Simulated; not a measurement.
# BaPbO3 (Pm-3m): further runs

The runs below take BaPbO3 through single point, with PBEsol.

All numbers are computed with an electronic-structure code; they aren't measurements. Logs are shortened: lines on timing, memory, paths and dates and some standing lists are left out, and cuts for length are marked.

### 1 The structure

The structure is cubic, space group Pm-3m (No. 221). The conventional cell has a = 4.362 Å, b = 4.362 Å, c = 4.362 Å, α = 90.00°, β = 90.00°, γ = 90.00°. Pb (site symmetry m-3m) has 6 O at 2.18 Å as nearest neighbours. Around Ba (site symmetry m-3m) lie 12 O at 3.08 Å. O (site symmetry 4/mmm) is surrounded by 2 Pb at 2.18 Å.

The cell comes from a database or a generator and needn't be the stable form of this composition.

### 2 Single point, PBEsol

Contents of input.yaml:

```yaml
crystal:
  lattice:
    - [4.362221, 0.0, 0.0]
    - [0.0, 4.362221, 0.0]
    - [0.0, 0.0, 4.362221]
  atoms:
    - { symbol: Pb, position: [0.0, 0.0, 0.0] }
    - { symbol: Ba, position: [0.5, 0.5, 0.5] }
    - { symbol: O, position: [0.5, 0.0, 0.0] }
    - { symbol: O, position: [0.0, 0.0, 0.5] }
    - { symbol: O, position: [0.0, 0.5, 0.0] }
hamiltonian:
  xc: pbesol
  pseudopotentials: { kind: paw }
kpoints:
  mp_grid: { grid: [6, 6, 6] }
scf:
  occupations: { method: fermi_dirac, width: 0.05 }
output:
  forces: true
  stress: true
  eigenvalues: true
```

Potentials or basis: built-in PAW.

Started as:

```console
$ dft run input.yaml --threads 2 --pin off --max-ram 5632MiB --backend cpu --events-out ev --progress --plain --runs-dir out
```

What it wrote:

```text
Warning: RAYON_NUM_THREADS=2 ignored (pool sized by the plan → 2); use --threads N
Engine: dft, aarch64-unknown-linux-gnu
Pseudopotentials: kind: paw
Pseudopotential: Pb, paw, valence charge 14, recommended cutoff 420 eV (normal), Pb.paw
Pseudopotential: Ba, paw, valence charge 10, recommended cutoff 420 eV (normal), Ba.paw
Pseudopotential: O, paw, valence charge 6, recommended cutoff 420 eV (normal), O.paw
Functional definition: PBEsol
  exchange = pbesol_x
  correlation = pbesol_c
Crystal: 5 atoms, lattice volume = 83.009 Å³
Basis set: ecut = 420 eV, 1647 PW (Γ), exchange–correlation on 60×60×60 points (8 copies of the dense FFT grid, shifted against one another)
Bands: 26, of which v1, the nominal top of the filled ones, is band 21 counted from 1 (20 counted from 0)
Symmetry: 48 space group operations
Space group: Pm-3m (ITA 221), of the structure as read, at distance tolerance 4.4e-5 Å
k-points: 20 of 216
Non-local potential: Pb, projectors of the file, l = 0: 2, l = 1: 2, l = 2: 2, l = 3: 2
Non-local potential: Ba, projectors of the file, l = 0: 3, l = 1: 2, l = 2: 2, l = 3: 2
Non-local potential: O, projectors of the file, l = 0: 2, l = 1: 2, l = 2: 1
PAW form: soft (Blöchl's): semilocal exchange-correlation on the pseudo side does not see the compensation charge
PAW frozen core: Pb, regenerated for the run's functional, and the local potential with it (the file was generated under x = pbe(κ = 0.804, μ = 0.2195149727645171), c = pbe(β = 0.06672455060314922))
PAW frozen core: Ba, regenerated for the run's functional, and the local potential with it (the file was generated under x = pbe(κ = 0.804, μ = 0.2195149727645171), c = pbe(β = 0.06672455060314922))
PAW frozen core: O, regenerated for the run's functional, and the local potential with it (the file was generated under x = pbe(κ = 0.804, μ = 0.2195149727645171), c = pbe(β = 0.06672455060314922))
PAW one-centre angular grid: Pb, 590 points (default); XC on 64 Gauss nodes
PAW one-centre angular grid: Ba, 194 points (default); XC on 64 Gauss nodes
PAW one-centre angular grid: O, 110 points (default); XC on 64 Gauss nodes
Initial density: superposition of atomic densities (neutral atoms: chi_scale 0, normalization atom), corrected by the library's trained network
Initial wavefunctions: pseudopotential atomic-orbital guess
Functional: x = pbesol(κ = 0.804, μ = 0.12345679012345678), c = pbesol(β = 0.046)
SCF iter   1: F=—  HF=-19301.095885 eV  |F-HF|=—  |Δ(HF+E_count)|=         —  Δρ=1.51e-2  dr2=1.68e-1  ethr=1.77e-3  ⟨swp⟩=9.4  Hψ=3227  notcnv=0
preconditioner: auto → Resta (q_TF=auto, 2.435 Å⁻¹)  ε∞=4.0  [insulator: Δε(μ)=0.447 eV  Ē_g=15.273 eV  σ=0.050 eV  W_gap=0.72  n_scr=18 (ndim 8)  ℏωp=26.4 eV  f_vac=0.003  D(μ)=1.06/eV (n_scr^D=6)  ε∞_Penn≈4.0]
SCF iter   2: F=—  HF=-19301.054190 eV  |F-HF|=—  |Δ(HF+E_count)|=   4.17e-2  Δρ=3.93e-3  dr2=1.50e-2  ethr=4.00e-4  ⟨swp⟩=2.5  Hψ=940  notcnv=0  defer=15
SCF iter   3: F=—  HF=-19301.051025 eV  |F-HF|=—  |Δ(HF+E_count)|=   3.17e-3  Δρ=1.07e-3  dr2=5.08e-4  ethr=3.57e-5  ⟨swp⟩=2.1  Hψ=733  notcnv=0  defer=15
SCF iter   4: F=—  HF=-19301.051033 eV  |F-HF|=—  |Δ(HF+E_count)|=   8.63e-6  Δρ=2.79e-4  dr2=7.79e-5  ethr=1.21e-6  ⟨swp⟩=2.4  Hψ=859  notcnv=0  defer=15
SCF iter   5: F=—  HF=-19301.050814 eV  |F-HF|=—  |Δ(HF+E_count)|=   2.20e-4  Δρ=4.47e-5  dr2=2.87e-6  ethr=1.86e-7  ⟨swp⟩=2.0  Hψ=694  notcnv=0  defer=15
SCF iter   6: F=-19301.050814 eV  HF=-19301.050814 eV  |F-HF|=3.14e-8  |Δ(HF+E_count)|=   6.08e-7  Δρ=8.18e-6  dr2=8.62e-8  ethr=2.38e-10  ⟨swp⟩=11.0  Hψ=3481  notcnv=0
SCF 1 converged in 6 iterations: F = -19301.050814 eV  dr2 = 8.62e-8
SCF converged after 6 iterations
Free energy (F): -19301.050814 eV
Harris-Foulkes:  -19301.050814 eV  (|F-HF|=3.14e-8)
Internal energy: -19301.041987 eV  (E = F + TS)
E sigma→0 (E₀):  -19301.046400 eV
Entropy (-TS):   -0.008828 eV (-1.766 meV/atom)
Fermi energy:    8.331245 eV
--- Per-component energies (eV) ---
  E_band       = -49.095550
  E_kinetic    = 979.452008
  E_local      = -2413.600588  (includes V_loc(G=0)·N_el)
  E_nonlocal   = 559.924744
  E_hartree    = 932.474748
  E_xc         = -600.436802
  E_vxc        = -544.346653  (∫ρ·V_xc dr)
  E_paw        = -15863.071825  (= ΣΔE_a)
  E_vpaw       = -495.491407  (= ΣTr[D̂ρ^β])
  E_aug_tail   = 0.007086  (compensation charges beyond the density's cutoff)
  E_ewald      = -2896.110772
  E_core_change = 0.319413  (= ΣΔE_core)
  E_smearing   = -0.008828  (= −TS)
  E_closure    = 0.000000  (closes the sum)
  Σ components = -19301.050814   (vs F -19301.050814, Δ=0.00e0)
--- Forces (eV/Å), atoms counted from 1 ---
  atom   1  Pb    -0.00000000     0.00000000     0.00000000
  atom   2  Ba     0.00000000    -0.00000000     0.00000000
  atom   3  O     -0.00000000    -0.00000000    -0.00000000
  atom   4  O      0.00000000     0.00000000     0.00000000
  atom   5  O      0.00000000    -0.00000000     0.00000000
  max |Σ_I F_I| component: 1.62e-29 eV/Å
--- Stress (GPa, compression-positive) ---
       -5.452292       0.000000       0.000000
       -0.000000      -5.452292       0.000000
        0.000000       0.000000      -5.452292
  P = ⅓ Tr σ = -5.4523 GPa (-54.523 kbar)
--- Band table (eV; the first three rows and the last of 20) ---
  k-point 0: bands = ["-17.0918", "-9.0800", "-9.0800", "-8.8181", "-6.7407", "-6.7407", "-6.7407", "-4.5409", "-4.5409", "-2.2185", "-2.2185", "-2.2185", "4.2889", "4.2889", "4.2889", "6.0874", "7.4325", "7.4325", "7.4325", "7.7280", "7.7280", "7.7280", "12.9334", "12.9334", "14.3068", "15.1302"]
  k-point 1: bands = ["-17.0839", "-9.0779", "-9.0138", "-8.7143", "-6.7502", "-6.7502", "-6.7404", "-4.9452", "-4.5392", "-2.1913", "-2.1913", "-2.1686", "3.7471", "4.2892", "4.2892", "6.4903", "7.2877", "7.3853", "7.3853", "7.6787", "7.6787", "8.3199", "13.2805", "13.2973", "14.7852", "15.1790"]
  k-point 2: bands = ["-17.0680", "-9.0738", "-9.0220", "-8.2151", "-6.7689", "-6.7689", "-6.7398", "-5.8605", "-4.5359", "-2.1361", "-2.1361", "-2.1007", "3.2270", "4.2801", "4.2801", "6.4127", "7.0308", "7.3189", "7.3189", "7.5751", "7.5751", "10.0811", "14.0051", "14.0562", "15.2856", "15.8224"]
  k-point 19: bands = ["-17.0140", "-7.7215", "-7.7215", "-7.7215", "-7.1339", "-7.1339", "-6.8204", "-6.8204", "-6.8204", "-2.4366", "-2.4366", "-2.4366", "-0.7923", "6.9416", "6.9416", "6.9416", "8.1705", "8.1705", "8.2697", "8.2697", "8.2697", "12.9007", "12.9007", "12.9007", "14.4210", "16.9405"]
```

Run time: 3 s. Hardware: 2 threads of Arm Neoverse N1, shared host; peak memory 0.37 GiB.

What came out:

- Free energy: -19301.0508 eV
- Pressure: -5.5 GPa
- Band gap on the k mesh: none (metal or under the smearing width)

Levels at points of the mesh, in eV from the Fermi level:
```tsv
k point	band 17	band 18	band 19	band 20	band 21	band 22	band 23	band 24	band 25	band 26
(0.00, 0.00, 0.00)	-0.90	-0.90	-0.90	-0.60	-0.60	-0.60	4.60	4.60	5.98	6.80
(0.00, 0.00, -0.50)	-1.42	-1.02	-1.02	-0.82	-0.82	2.84	6.06	6.07	7.01	7.70
(0.00, -0.50, -0.50)	-1.26	-1.14	-1.14	-0.17	-0.10	4.57	6.65	6.89	7.28	7.28
(-0.50, -0.50, -0.50)	-0.16	-0.16	-0.06	-0.06	-0.06	4.57	4.57	4.57	6.09	8.61
```

Caveat: the pressure holds a Pulay correction of +0.5 GPa for the finite cutoff; the PAW data sets come from PBE, with cores solved anew for the run's functional, which leaves a small shift of forces and pressure. The run has no spin-orbit coupling, so splittings on Ba, Pb are missing.

### 3 Single point, PBEsol

Edit input.yaml of step 2 so:

```diff
@@ -13,3 +13,3 @@
   xc: pbesol
-  pseudopotentials: { kind: paw }
+  pseudopotentials: { kind: paw, source: jth, xc_functional: pbe }
 kpoints:
```

Potentials or basis: JTH PAW.

Started as:

```console
$ dft run input.yaml --threads 2 --pin off --max-ram 5632MiB --backend cpu --events-out ev --progress --plain --runs-dir out
```

Run time: 19 s. Hardware: 2 threads of Arm Neoverse N1, shared host; peak memory 0.85 GiB.

It converged, with:

* Free energy: -19225.7964 eV
* Pressure: -4.5 GPa
* Band gap on the k mesh: none (metal or under the smearing width)

Levels at points of the mesh, in eV from the Fermi level:
```tsv
k point	band 18	band 19	band 20	band 21	band 22	band 23	band 24	band 25
(0.00, 0.00, 0.00)	-0.88	-0.88	-0.61	-0.61	-0.61	4.55	4.55	5.92
(0.00, 0.00, -0.50)	-1.03	-1.03	-0.81	-0.81	2.83	6.02	6.03	6.96
(0.00, -0.50, -0.50)	-1.15	-1.15	-0.14	-0.11	4.55	6.60	6.85	7.36
(-0.50, -0.50, -0.50)	-0.13	-0.05	-0.05	-0.05	4.53	4.53	4.53	6.06
```

Caveat: this barium file gives pressures and gaps apart from those of other sets. The run has no spin-orbit coupling, so splittings on Ba, Pb are missing.
